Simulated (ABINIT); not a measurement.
# TiPd (Pm-3m) in ABINIT: single point with LDA

Aim: the single point of TiPd with LDA.

Everything below comes from runs of ABINIT 10.8.3 (patched build). Logs are shortened: lines on timing, memory, paths and dates and some standing lists are left out, and cuts for length are marked. The log counts tension as positive stress, the text compression.

### 1 The crystal as given

The structure is cubic, space group Pm-3m (No. 221). The conventional cell has a = 3.180 Å, b = 3.180 Å, c = 3.180 Å, α = 90.00°, β = 90.00°, γ = 90.00°. Pd (site symmetry m-3m) has 8 Ti at 2.75 Å as nearest neighbours. Ti (site symmetry m-3m) has 8 Pd at 2.75 Å as nearest neighbours.

### 2 Single point, LDA

File run.abi:

```
# Pseudopotentials
pp_dirpath "./"
pseudos "Pd.upf, Ti.upf"

# Structure
acell 6.0093290763 6.0093290763 6.0093290763
rprim
     1.0000000000     0.0000000000     0.0000000000
     0.0000000000     1.0000000000     0.0000000000
     0.0000000000     0.0000000000     1.0000000000
ntypat 2
znucl 46 22
natom 2
typat 1 2
xred
     0.0000000000     0.0000000000     0.0000000000
     0.5000000000     0.5000000000     0.5000000000

# Plane-wave basis
ecut 35.0

# k points
kptopt 1
ngkpt 6 6 6
nshiftk 1
shiftk 0.0 0.0 0.0

# Exchange and correlation
ixc 7

# Bands and occupations
nband 19
occopt 3
tsmear 0.00183747

# SCF cycle
nstep 100
tolvrs 1.0e-10

# Output
iomode 3
prtwf 0
prtden 0
prteig 0
prtebands 0
```

Potentials or basis: PseudoDojo NC SR LDA v0.4.1 standard.

Run with:

```bash
$ abinit run.abi > log 2>&1
```

run.abo:

```text
.Version 10.8.3 of ABINIT
 Symmetries : space group Pm -3 m (#221); Bravais cP (primitive cubic)
================================================================================
 Values of the parameters that define the memory need of the present run
     intxc =       0    ionmov =       0      iscf =       7    lmnmax =       6
     lnmax =       6     mgfft =      36  mpssoang =       3    mqgrid =    3001
     natom =       2  nloc_mem =       1    nspden =       1   nspinor =       1
    nsppol =       1      nsym =      48    n1xccc =    2501    ntypat =       2
    occopt =       3   xclevel =       1
       mpw =        2164          nfft =       46656          nkpt =          20
================================================================================
================================================================================

--------------------------------------------------------------------------------
------------- Echo of variables that govern the present computation ------------
--------------------------------------------------------------------------------
 -outvars: echo values of preprocessed input variables --------
            acell      6.0093290763E+00  6.0093290763E+00  6.0093290763E+00 Bohr
              amu      1.06420000E+02  4.78800000E+01
             ecut      3.50000000E+01 Hartree
              ixc           7
         kptrlatt        6    0    0      0    6    0      0    0    6
          kptrlen      3.60559745E+01
            natom           2
            nband          19
            ngfft          36      36      36
             nkpt          20
            nstep         100
             nsym          48
           ntypat           2
           occopt           3
           prtden           0
        prtebands           0
           prteig           0
            prtwf           0
          spgroup         221
           tolvrs      1.00000000E-10
           tsmear      1.83747000E-03 Hartree
            typat      1  2
           xangst      0.0000000000E+00  0.0000000000E+00  0.0000000000E+00
                       1.5899999989E+00  1.5899999989E+00  1.5899999989E+00
            xcart      0.0000000000E+00  0.0000000000E+00  0.0000000000E+00
                       3.0046645382E+00  3.0046645382E+00  3.0046645382E+00
             xred      0.0000000000E+00  0.0000000000E+00  0.0000000000E+00
                       5.0000000000E-01  5.0000000000E-01  5.0000000000E-01
            znucl       46.00000   22.00000

================================================================================

 chkinp: Checking input parameters for consistency.

================================================================================
== DATASET  1 ==================================================================

--- !DatasetInfo
iteration_state: {dtset: 1, }
dimensions: {natom: 2, nkpt: 20, mband: 19, nsppol: 1, nspinor: 1, nspden: 1, mpw: 2164, }
cutoff_energies: {ecut:  35.0, pawecutdg:  -1.0, }
electrons: {nelect:   3.00000000E+01, charge:   0.00000000E+00, occopt:   3.00000000E+00, tsmear:   1.83747000E-03, }
[... 101 lines left out ...]
    2        2.00000          9.43340159
================================================================================

 ----iterations are completed or convergence reached----

 Mean square residual over all n,k,spin=   11.023E-08; max=  17.755E-06
 reduced coordinates (array xred) for    2 atoms
       0.000000000000      0.000000000000      0.000000000000
       0.500000000000      0.500000000000      0.500000000000
 rms dE/dt=  0.0000E+00; max dE/dt=  0.0000E+00; dE/dt below (all hartree)
    1       0.000000000000      0.000000000000      0.000000000000
    2       0.000000000000      0.000000000000      0.000000000000

 cartesian coordinates (angstrom) at end:
    1      0.00000000000000     0.00000000000000     0.00000000000000
    2      1.58999999891869     1.58999999891869     1.58999999891869

 cartesian forces (hartree/bohr) at end:
    1     -0.00000000000000    -0.00000000000000    -0.00000000000000
    2     -0.00000000000000    -0.00000000000000    -0.00000000000000
 frms,max,avg= 0.0000000E+00 0.0000000E+00   0.000E+00  0.000E+00  0.000E+00 h/b

 cartesian forces (eV/Angstrom) at end:
    1     -0.00000000000000    -0.00000000000000    -0.00000000000000
    2     -0.00000000000000    -0.00000000000000    -0.00000000000000
 frms,max,avg= 0.0000000E+00 0.0000000E+00   0.000E+00  0.000E+00  0.000E+00 e/A
 length scales=  6.009329076300  6.009329076300  6.009329076300 bohr
              =  3.179999997837  3.179999997837  3.179999997837 angstroms
 Fermi (or HOMO) energy (hartree) =   0.42350   Average Vxc (hartree)=  -0.47521
 Eigenvalues (hartree) for nkpt=  20  k points:
 kpt#   1, nband= 19, wtk=  0.00463, kpt=  0.0000  0.0000  0.0000 (reduced coord)
  -2.70014   -1.66992   -1.44247   -1.44247   -1.44247   -0.80515   -0.80515   -0.80515
   0.15278    0.23376    0.23376    0.31022    0.31022    0.31022    0.43809    0.43809
   0.50008    0.50008    0.50008
      occupation numbers for kpt#   1
   2.00000    2.00000    2.00000    2.00000    2.00000    2.00000    2.00000    2.00000
   2.00000    2.00000    2.00000    2.00000    2.00000    2.00000    0.00071    0.00071
   0.00000    0.00000    0.00000
 prteigrs : prtvol=0 or 1, do not print more k-points.

--- !EnergyTerms
iteration_state     : {dtset: 1, }
comment             : Components of total free energy in Hartree
kinetic             :  6.86667473534198E+01
hartree             :  4.07000599921941E+01
xc                  : -2.91079979133349E+01
Ewald energy        : -1.39307694602065E+02
psp_core            :  5.68457895541812E+00
local_psp           : -1.42273474423075E+02
non_local_psp       :  1.29915140582642E+00
internal            : -1.94338629231617E+02
'-kT*entropy'       : -1.28419572191571E-03
total_energy        : -1.94339913427339E+02
total_energy_eV     : -5.28825844728182E+03
band_energy         : -1.80278651377100E+01
...

 Cartesian components of stress tensor (hartree/bohr^3)
  sigma(1 1)=  4.71095723E-04  sigma(3 2)=  0.00000000E+00
  sigma(2 2)=  4.71095723E-04  sigma(3 1)=  0.00000000E+00
  sigma(3 3)=  4.71095723E-04  sigma(2 1)=  0.00000000E+00

-Cartesian components of stress tensor (GPa)         [Pressure= -1.3860E+01 GPa]
- sigma(1 1)=  1.38601147E+01  sigma(3 2)=  0.00000000E+00
- sigma(2 2)=  1.38601147E+01  sigma(3 1)=  0.00000000E+00
- sigma(3 3)=  1.38601147E+01  sigma(2 1)=  0.00000000E+00

== END DATASET(S) ==============================================================
================================================================================

 -outvars: echo values of variables after computation  --------
            acell      6.0093290763E+00  6.0093290763E+00  6.0093290763E+00 Bohr
           etotal     -1.9433991343E+02
            fcart     -0.0000000000E+00 -0.0000000000E+00 -0.0000000000E+00
                      -0.0000000000E+00 -0.0000000000E+00 -0.0000000000E+00
           strten      4.7109572259E-04  4.7109572259E-04  4.7109572259E-04
                       0.0000000000E+00  0.0000000000E+00  0.0000000000E+00
           xangst      0.0000000000E+00  0.0000000000E+00  0.0000000000E+00
                       1.5899999989E+00  1.5899999989E+00  1.5899999989E+00
             xred      0.0000000000E+00  0.0000000000E+00  0.0000000000E+00
                       5.0000000000E-01  5.0000000000E-01  5.0000000000E-01
 Calculation completed.
```

It took 39 s on 1 thread of Arm Neoverse V1, shared host; peak memory 0.06 GiB.

Results:

- Free energy: -5288.2584 eV
- Band gap on the k mesh: none (metal or under the smearing width)
- Valence electrons inside the program's atomic spheres: Pd 15.22; Ti 9.43

Levels at points of the mesh, in eV from the Fermi level:
```tsv
k point	band 13	band 14	band 15	band 16	band 17	band 18
(0.00, 0.00, 0.00)	-3.08	-3.08	0.40	0.40	2.08	2.08
(0.50, 0.00, 0.00)	-3.38	-2.69	-0.89	-0.65	0.32	0.32
(0.50, 0.50, 0.00)	-2.00	-0.81	0.44	0.44	0.82	2.12
(0.50, 0.50, 0.50)	-1.96	-1.73	-1.73	-1.73	2.27	2.27
```

Caveat: the cutoff is too short for stress, so the log's stress isn't used.
